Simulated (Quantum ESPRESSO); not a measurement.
# ZrO2 under changes of volume

One of the cells (11.730 Å³/atom); the others are scaled copies at fixed shape and fractional positions:

```
Zr O
1.0
     5.14870    0.00000    0.00000
     0.00000    5.20230    0.00000
    -0.84776    0.00000    5.25516
Zr O
4 8
Cartesian
  0.8210 2.3946 3.7259
  3.0560 4.9958 4.1568
  3.4799 2.8077 1.5293
  1.2449 0.2065 1.0983
  -0.3601 0.8766 4.4474
  4.2372 3.4777 3.4353
  4.6611 4.3257 0.8077
  0.0637 1.7246 1.8199
  1.4816 3.8710 5.1459
  2.3954 1.2699 2.7369
  2.8193 1.3313 0.1093
  1.9055 3.9324 2.5183
```

* Program: Quantum ESPRESSO 7.5
* Functional: PBEsol
* Potentials or basis: GBRV 1.5 PBEsol
* Cutoff: 612 eV
* Density cutoff: 4898 eV
* k mesh: 4 × 4 × 4
* Occupations: fermi-dirac, width 0.05 eV
* Spin: no spin polarisation

| volume (Å³/atom) | energy over the lowest point (meV/atom) | pressure (GPa) | gap on the mesh (eV) | largest force (eV/Å) |
| --- | --- | --- | --- | --- |
| 11.026 | ? | ? | ? | ? |
| 11.261 | 9.82 | 8.6 | 3.75 | 0.307 |
| 11.495 | 1.12 | 3.1 | 3.68 | 0.199 |
| 11.730 | 0.00 | -1.8 | 3.61 | 0.156 |
| 11.965 | 5.67 | -6.2 | 3.53 | 0.201 |
| 12.199 | 17.48 | -10.1 | 3.46 | 0.286 |
| 12.434 | 34.80 | -13.7 | 3.40 | 0.378 |

Task: What does the run at 11.026 Å³/atom give?

Result: Energy over the lowest point 26.92 meV/atom; pressure 14.6 GPa; gap on the mesh 3.83 eV; largest force 0.443 eV/Å.

Worked out: A Birch-Murnaghan fit of order 3 (a polynomial in V^(-2/3)) to the other rows has its minimum at 11.65 Å³/atom with B0 = V·E''(V) = 240 GPa and B' = 4.3 at fixed shape and positions, which overstates the stiffness. It gives 27.02 meV/atom at 11.026 Å³/atom, against the run's 26.92, and -dE/dV = 14.8 GPa, against 14.6. A straight line through the other rows of the gap, of slope -3.59 eV per unit of ln V, extrapolates to 3.83 eV, against the run's 3.83.

Energies are extrapolated to zero smearing.

A mesh can miss the band edges. Spin-orbit coupling on Zr is left out.

Timing: 7 timed runs behind this (PBEsol single point; inputs of 12 atoms) took 1.7 to 2.2 min of wall time each (median 1.9 min), on 2 MPI ranks of Arm Neoverse V2. Launch command: `OMP_NUM_THREADS=1 mpirun -n 2 pw.x -nk 2 -in pw.in > pw.out`. The hosts were shared, so the times are rough.
